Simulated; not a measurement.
**BRh under changes of volume**

One of the cells (10.113 Å³/atom); the others are scaled copies at fixed shape and fractional positions:

```
CELL_PARAMETERS angstrom
3.37707 0.00000 0.00000
-1.68854 2.92463 0.00000
0.00000 0.00000 4.09568
ATOMIC_POSITIONS crystal
Rh 0.33333 0.66667 0.25000
Rh 0.66667 0.33333 0.75000
B 0.00000 0.00000 0.50000
B 0.00000 0.00000 0.00000
```

The cell comes from a database or a generator and needn't be the stable form of this composition.

| Item | Value |
| --- | --- |
| Program | unnamed code |
| Functional | PBE |
| Potentials or basis | built-in PAW |
| Cutoff | 420 eV (not typed: the program's choice for these potentials) |
| k mesh | 9 × 9 × 7 |
| Occupations | fermi-dirac, width 0.05 eV |
| Spin | no spin polarisation |

```csv
volume (Å³/atom),energy over the lowest point (meV/atom),pressure (GPa)
9.506,50.73,24.4
9.708,25.01,16.6
9.911,8.60,9.6
10.113,0.55,3.3
10.315,0.00,-2.3
10.517,?,?
10.720,18.34,-11.8
```

Q: What does the run at 10.517 Å³/atom give?

A: Energy over the lowest point 6.15 meV/atom; pressure -7.3 GPa.

Worked out: A Birch-Murnaghan fit of order 3 (a polynomial in V^(-2/3)) to the other rows has its minimum at 10.23 Å³/atom with B0 = V·E''(V) = 281 GPa and B' = 4.5 at fixed shape and positions, which overstates the stiffness. It gives 6.13 meV/atom at 10.517 Å³/atom, against the run's 6.15, and -dE/dV = -7.3 GPa, against -7.3.

Energies are extrapolated to zero smearing.

Run times: 7 timed runs behind this (PBE single point; inputs of 4 atoms) took 1.2 to 1.7 s of wall time each (median 1.2 s), on 2 threads of Arm Neoverse V1. Launch command: `dft run input.yaml --threads 2 --pin off --max-ram 5120MiB --backend cpu --events-out ev --progress --plain --runs-dir out`. The hosts were shared, and the program was a development build.
